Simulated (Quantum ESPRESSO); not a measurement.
# DyAl (Pm-3m) in Quantum ESPRESSO: single point with PBE

Aim: the single point of DyAl with PBE.

All numbers are computed with Quantum ESPRESSO 7.5; they aren't measurements. Logs are shortened: lines on timing, memory, paths and dates and some standing lists are left out, and cuts for length are marked.

### 1 The structure

It takes space group Pm-3m (No. 221, cubic). Conventional cell: a = 3.584 Å, b = 3.584 Å, c = 3.584 Å, α = 90.00°, β = 90.00°, γ = 90.00°. Around Dy (site symmetry m-3m) lie 8 Al at 3.10 Å. Al (site symmetry m-3m) has 8 Dy at 3.10 Å as nearest neighbours.

The cell comes from a database or a generator and needn't be the stable form of this composition.

### 2 Single point, PBE, collinear spin, ferromagnetic start

Input file pw.in:

```
&CONTROL
  calculation = 'scf'
  prefix = 'pwscf'
  outdir = './tmp'
  pseudo_dir = './pseudo'
  tprnfor = .true.
  tstress = .true.
  disk_io = 'nowf'
/
&SYSTEM
  ibrav = 0
  nat = 2
  ntyp = 2
  ecutwfc = 55
  ecutrho = 440
  nbnd = 21
  occupations = 'smearing'
  smearing = 'fd'
  degauss = 0.00367493
  nspin = 2
  starting_magnetization(1) = 0.325
  starting_magnetization(2) = 0
/
&ELECTRONS
  conv_thr = 4d-10
  electron_maxstep = 120
  mixing_beta = 0.3
/
ATOMIC_SPECIES
Dy   162.5000 Dy.paw.z_20.atompaw.wentzcovitch.v1.2.upf
Al    26.9815 Al.pbe-n-kjpaw_psl.1.0.0.UPF
CELL_PARAMETERS angstrom
   3.5835634000    0.0000000000    0.0000000000
   0.0000000000    3.5835634000    0.0000000000
   0.0000000000    0.0000000000    3.5835634000
ATOMIC_POSITIONS crystal
Dy     0.5000000000    0.5000000000    0.5000000000
Al     0.0000000000    0.0000000000    0.0000000000
K_POINTS automatic
8 8 8 0 0 0
```

Potentials or basis: SSSP 1.3 efficiency PBE.

Run with:

```
$ OMP_NUM_THREADS=1 pw.x -in pw.in > pw.out
```

pw.out:

```text
This program is part of the open-source Quantum ESPRESSO suite
     for quantum simulation of materials; please cite
         "P. Giannozzi et al., J. Phys.:Condens. Matter 21 395502 (2009);
         "P. Giannozzi et al., J. Phys.:Condens. Matter 29 465901 (2017);
         "P. Giannozzi et al., J. Chem. Phys. 152 154105 (2020);
     in publications or presentations arising from this work. More details at

     file Dy.paw.z_20.atompaw.wentzcovitch.v1.2.upf: wavefunction(s)  6S 0P 5D 0D 4F 0F renormalized
     file Al.pbe-n-kjpaw_psl.1.0.0.UPF: wavefunction(s)  3S 3P renormalized
     Message from routine setup:
     using ibrav=0 with symmetry is DISCOURAGED, use correct ibrav instead

     G-vector sticks info
     --------------------
     sticks:   dense  smooth     PW     G-vecs:    dense   smooth      PW
     Sum        1605     793    241                48489    17071    2945

     Using Slab Decomposition

     bravais-lattice index     =            0
     lattice parameter (alat)  =       6.7720  a.u.
     unit-cell volume          =     310.5574 (a.u.)^3
     number of atoms/cell      =            2
     number of atomic types    =            2
     number of electrons       =        23.00
     number of Kohn-Sham states=           21
     kinetic-energy cutoff     =      55.0000  Ry
     charge density cutoff     =     440.0000  Ry
     scf convergence threshold =      4.0E-10
     mixing beta               =       0.3000
     number of iterations used =            8  plain     mixing
     Exchange-correlation= SLA  PW   PBX  PBC
                           (   1   4   3   4   0   0   0)

     celldm(1)=   6.771953  celldm(2)=   0.000000  celldm(3)=   0.000000
     celldm(4)=   0.000000  celldm(5)=   0.000000  celldm(6)=   0.000000

     crystal axes: (cart. coord. in units of alat)
               a(1) = (   1.000000   0.000000   0.000000 )
               a(2) = (   0.000000   1.000000   0.000000 )
               a(3) = (   0.000000   0.000000   1.000000 )

     reciprocal axes: (cart. coord. in units 2 pi/alat)
               b(1) = (  1.000000  0.000000  0.000000 )
               b(2) = (  0.000000  1.000000  0.000000 )
               b(3) = (  0.000000  0.000000  1.000000 )

     PseudoPot. # 1 for Dy read from file:
     Dy.paw.z_20.atompaw.wentzcovitch.v1.2.upf
     Pseudo is Projector augmented-wave + core cor, Zval = 20.0
     Generated using ATOMPAW code
     Shape of augmentation charge: BESSEL
     Using radial grid of 1112 points,  8 beta functions with:
                l(1) =   0
                l(2) =   0
                l(3) =   1
                l(4) =   1
                l(5) =   2
                l(6) =   2
                l(7) =   3
                l(8) =   3
     Q(r) pseudized with 0 coefficients

     PseudoPot. # 2 for Al read from file:
     Al.pbe-n-kjpaw_psl.1.0.0.UPF
     Pseudo is Projector augmented-wave + core cor, Zval =  3.0
     Generated using "atomic" code by A. Dal Corso  v.5.1
     Shape of augmentation charge: PSQ
     Using radial grid of 1135 points,  6 beta functions with:
                l(1) =   0
                l(2) =   0
                l(3) =   1
                l(4) =   1
                l(5) =   2
                l(6) =   2
     Q(r) pseudized with 0 coefficients

     atomic species   valence    mass     pseudopotential
     Dy               20.00   162.50000     Dy( 1.00)
     Al                3.00    26.98150     Al( 1.00)

     Starting magnetic structure
     atomic species   magnetization
     Dy              0.325
     Al              0.000

     48 Sym. Ops., with inversion, found

   Cartesian axes

     site n.     atom                  positions (alat units)
         1        Dy     tau(   1) = (   0.5000000   0.5000000   0.5000000  )
         2        Al     tau(   2) = (   0.0000000   0.0000000   0.0000000  )

     number of k points=    35  Fermi-Dirac smearing, width (Ry)=  0.0037
                       cart. coord. in units 2pi/alat
        k(    1) = (   0.0000000   0.0000000   0.0000000), wk =   0.0019531
        k(    2) = (   0.0000000   0.0000000   0.1250000), wk =   0.0117188
        k(    3) = (   0.0000000   0.0000000   0.2500000), wk =   0.0117188
        k(    4) = (   0.0000000   0.0000000   0.3750000), wk =   0.0117188
        k(    5) = (   0.0000000   0.0000000  -0.5000000), wk =   0.0058594
        k(    6) = (   0.0000000   0.1250000   0.1250000), wk =   0.0234375
[... 27 lines left out ...]
        k(   34) = (   0.3750000  -0.5000000  -0.5000000), wk =   0.0117188
        k(   35) = (  -0.5000000  -0.5000000  -0.5000000), wk =   0.0019531

     Dense  grid:    48489 G-vectors     FFT dimensions: (  45,  45,  45)

     Smooth grid:    17071 G-vectors     FFT dimensions: (  32,  32,  32)

     Generating pointlists ...
     new r_m :   0.3572 (alat units)  2.4192 (a.u.) for type    1
     new r_m :   0.3572 (alat units)  2.4192 (a.u.) for type    2

     Initial potential from superposition of free atoms

     starting charge      22.9939, renormalised to      23.0000
     Starting wfcs are   36 randomized atomic wfcs

     Self-consistent Calculation

     iteration #  1     ecut=    55.00 Ry     beta= 0.30
     Davidson diagonalization with overlap
     ethr =  1.00E-02,  avg # of iterations =  3.9

     total energy              =    -815.91166813 Ry
     estimated scf accuracy    <       1.27554413 Ry

     total magnetization       =     3.68 Bohr mag/cell
     absolute magnetization    =     3.68 Bohr mag/cell

     iteration #  2     ecut=    55.00 Ry     beta= 0.30
     Davidson diagonalization with overlap
     ethr =  5.55E-03,  avg # of iterations =  3.5

     total energy              =    -814.92814383 Ry
     estimated scf accuracy    <      26.15940964 Ry

     total magnetization       =     3.28 Bohr mag/cell
     absolute magnetization    =     3.37 Bohr mag/cell
[... 121 lines left out ...]
     iteration # 15     ecut=    55.00 Ry     beta= 0.30
     Davidson diagonalization with overlap
     ethr =  2.82E-11,  avg # of iterations =  2.8

     total energy              =    -816.83174156 Ry
     estimated scf accuracy    <          6.6E-10 Ry

     total magnetization       =     4.73 Bohr mag/cell
     absolute magnetization    =     4.85 Bohr mag/cell

     iteration # 16     ecut=    55.00 Ry     beta= 0.30
     Davidson diagonalization with overlap
     ethr =  2.86E-12,  avg # of iterations =  3.6

     Magnetic moment per site  (integrated on atomic sphere of radius R)
     atom   1 (R=0.357)  charge= 17.9512  magn=  4.7325
     atom   2 (R=0.357)  charge=  2.0743  magn= -0.0476

     End of self-consistent calculation

 ------ SPIN UP ------------

          k = 0.0000 0.0000 0.0000 (  2103 PWs)   bands (ev):

   -35.6951 -11.3213 -11.3213 -11.3213   3.7456   7.7902   7.7902   7.7902
     8.1329   8.1329   8.1329   8.7390  10.8673  10.8673  15.1491  15.1491
    15.1491  15.9975  15.9975  15.9975  19.5596

          k = 0.0000 0.0000 0.1250 (  2128 PWs)   bands (ev):

   -35.6926 -11.3780 -11.3163 -11.3163   3.9796   7.7823   7.7940   7.7940
     8.1190   8.1387   8.1387   8.7357  10.7258  10.9960  14.3460  14.3460
    14.7822  16.0691  16.8577  16.8577  20.1950

          k = 0.0000 0.0000 0.2500 (  2120 PWs)   bands (ev):

   -35.6866 -11.5117 -11.3041 -11.3041   4.6440   7.7646   7.8035   7.8035
     8.0871   8.1542   8.1542   8.7277   9.9199  11.3440  13.4181  13.4181
    15.0207  16.2517  18.0230  18.0230  18.8107
[... 175 lines left out ...]
          k = 0.3750 0.3750-0.5000 (  2162 PWs)   bands (ev):

   -35.6500 -11.6004 -11.5479 -11.5428   7.7265   7.8101   7.8171   7.8403
     8.1313   8.1368   8.1383   8.7165   9.2651   9.2918  12.0999  13.9344
    14.5463  15.2039  18.1931  19.2565  20.8410

          k = 0.3750-0.5000-0.5000 (  2152 PWs)   bands (ev):

   -35.6476 -11.5928 -11.5928 -11.5384   7.8246   7.8246   7.8448   8.0067
     8.1258   8.1258   8.1385   8.7422   9.1421   9.1421  11.4727  14.2716
    15.3726  15.3726  18.0763  18.5993  21.2482

          k =-0.5000-0.5000-0.5000 (  2176 PWs)   bands (ev):

   -35.6452 -11.5855 -11.5855 -11.5855   7.8434   7.8434   7.8434   8.1312
     8.1312   8.1312   8.3706   8.9444   8.9444   8.9444  10.5856  15.5899
    15.5899  15.5899  18.1037  18.1037  20.7474

 ------ SPIN DOWN ----------

          k = 0.0000 0.0000 0.0000 (  2103 PWs)   bands (ev):

   -33.6234  -9.8255  -9.8255  -9.8255   3.8233  11.0991  11.2625  11.2625
    11.3545  11.3545  11.3545  12.1367  12.1367  12.1367  15.3111  15.3111
    15.3111  16.5209  16.5209  16.5209  19.8595

          k = 0.0000 0.0000 0.1250 (  2128 PWs)   bands (ev):

   -33.6204  -9.8925  -9.8195  -9.8195   4.0625  11.0301  11.0935  11.3634
    11.3657  11.3657  11.3728  12.1419  12.1419  12.1462  14.6161  14.6161
    15.0635  16.6028  17.2561  17.2561  20.4865

          k = 0.0000 0.0000 0.2500 (  2120 PWs)   bands (ev):

   -33.6133 -10.0498  -9.8048  -9.8048   4.7385  10.0762  11.0801  11.3710
    11.3997  11.3997  11.6525  12.1565  12.1565  12.1943  13.7006  13.7006
    15.4853  16.8130  18.3585  18.3585  19.0632
[... 175 lines left out ...]
          k = 0.3750 0.3750-0.5000 (  2162 PWs)   bands (ev):

   -33.5701 -10.1449 -10.0844 -10.0777   7.8500   9.3344   9.3548  10.6375
    11.4031  11.4066  11.4164  12.2414  12.2548  12.2649  12.4665  14.3467
    15.0399  15.5832  19.0338  19.9629  21.3613

          k = 0.3750-0.5000-0.5000 (  2152 PWs)   bands (ev):

   -33.5672 -10.1355 -10.1355 -10.0724   8.1865   9.2230   9.2230  10.3716
    11.4094  11.4094  11.4146  12.0585  12.2507  12.2515  12.2515  14.7181
    15.7469  15.7469  18.9614  19.3803  21.7859

          k =-0.5000-0.5000-0.5000 (  2176 PWs)   bands (ev):

   -33.5644 -10.1264 -10.1264 -10.1264   9.0502   9.0502   9.0502   9.5376
    11.4117  11.4117  11.4117  11.7065  12.2478  12.2478  12.2478  15.9606
    15.9606  15.9606  18.9924  18.9924  21.2480

     the Fermi energy is    11.3935 ev

!    total energy              =    -816.83174156 Ry
     total all-electron energy =     -1262.974523 Ry
     estimated scf accuracy    <          9.5E-11 Ry
     smearing contrib. (-TS)   =      -0.00740518 Ry
     internal energy E=F+TS    =    -816.82433638 Ry

     The total energy is F=E-TS. E is the sum of the following terms:
     one-electron contribution =    -191.60670360 Ry
     hartree contribution      =     105.28301670 Ry
     xc contribution           =     -30.62937218 Ry
     ewald contribution        =    -185.57230325 Ry
     one-center paw contrib.   =    -514.29897406 Ry

     total magnetization       =     4.73 Bohr mag/cell
     absolute magnetization    =     4.85 Bohr mag/cell

     convergence has been achieved in  16 iterations

     Forces acting on atoms (cartesian axes, Ry/au):

     atom    1 type  1   force =     0.00000000    0.00000000    0.00000000
     atom    2 type  2   force =     0.00000000    0.00000000    0.00000000

     Total force =     0.000000     Total SCF correction =     0.000000

     Computing stress (Cartesian axis) and pressure

          total   stress  (Ry/bohr**3)                   (kbar)     P=       13.77
   0.00009359   0.00000000   0.00000000           13.77        0.00        0.00
   0.00000000   0.00009359   0.00000000            0.00       13.77        0.00
   0.00000000   0.00000000   0.00009359            0.00        0.00       13.77

=------------------------------------------------------------------------------=
   JOB DONE.
=------------------------------------------------------------------------------=
```

It took 2.2 min on 1 thread of Arm Neoverse V1, shared host; peak memory 0.55 GiB.

What came out:

```yaml
Free_energy: -11113.5620 eV
Pressure: 1.4 GPa
Band_gap_on_the_k_mesh: none (metal or under the smearing width)
Net_moment: 4.73 μB per cell
Absolute_moment: 4.85 μB per cell
Site_moments: Dy +4.73; Al -0.05 μB
Valence_electrons_inside_the_program's_atomic_spheres: Dy 17.95; Al 2.07
```

Caveat: the magnetic or orbital state may not be the lowest; spin-orbit coupling is left out, which moves the levels of the heavy elements; without U or exact exchange the f levels are misplaced, which can close gaps and shift moments and volumes. The state reached can hang on the start; a lower one may exist.
